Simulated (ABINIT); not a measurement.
The system is GaIr.

```
CELL_PARAMETERS angstrom
3.00400 0.00000 0.00000
0.00000 3.00400 0.00000
0.00000 0.00000 3.00400
ATOMIC_POSITIONS crystal
Ir 0.50000 0.50000 0.50000
Ga 0.00000 0.00000 0.00000
```

| Item | Value |
| --- | --- |
| Program | ABINIT 10.8.3 (patched build) |
| Task | single point |
| Functional | PBE |
| Potentials or basis | JTH PAW PBE v2.0 |
| Cutoff | 463 eV |
| k mesh | 9 × 9 × 9 |
| Occupations | fermi-dirac, width 0.05 eV |
| Spin | no spin polarisation |

On this cell: pressure 12.7 GPa; largest force zero by symmetry; band gap on the k mesh none (metal or under the smearing width).

The same run follows on a disturbed copy (atoms moved at random, drawn with an rms of 0.05 Å):

```
Ir Ga
1.0
     3.00400    0.00000    0.00000
     0.00000    3.00400    0.00000
     0.00000    0.00000    3.00400
Ir Ga
1 1
Direct
  0.50663 0.50053 0.48150
  0.99416 0.98472 0.98297
```

**Question.** What changes?

**Answer.** The energy (extrapolated to zero smearing) moves by +6.8 meV/atom; pressure 13.1 GPa; largest force 0.437 eV/Å; band gap on the k mesh none (metal or under the smearing width).

Forces on the atoms (eV/Å):
```
Ir  -0.272 -0.341  0.030
Ga   0.272  0.341 -0.030
```

Stress tensor (GPa, compression positive):
```
13.08  0.46 -0.04
 0.46 13.04 -0.05
-0.04 -0.05 13.13
```

Run times: of two timed runs behind this (PBE single point; inputs of 2 atoms), the shorter needed 17 s of wall time and the longer 2.2 min, on one thread of Arm Neoverse V1. Launch command: `abinit run.abi > log 2>&1`. The hosts were shared with other jobs, which can slow a run.
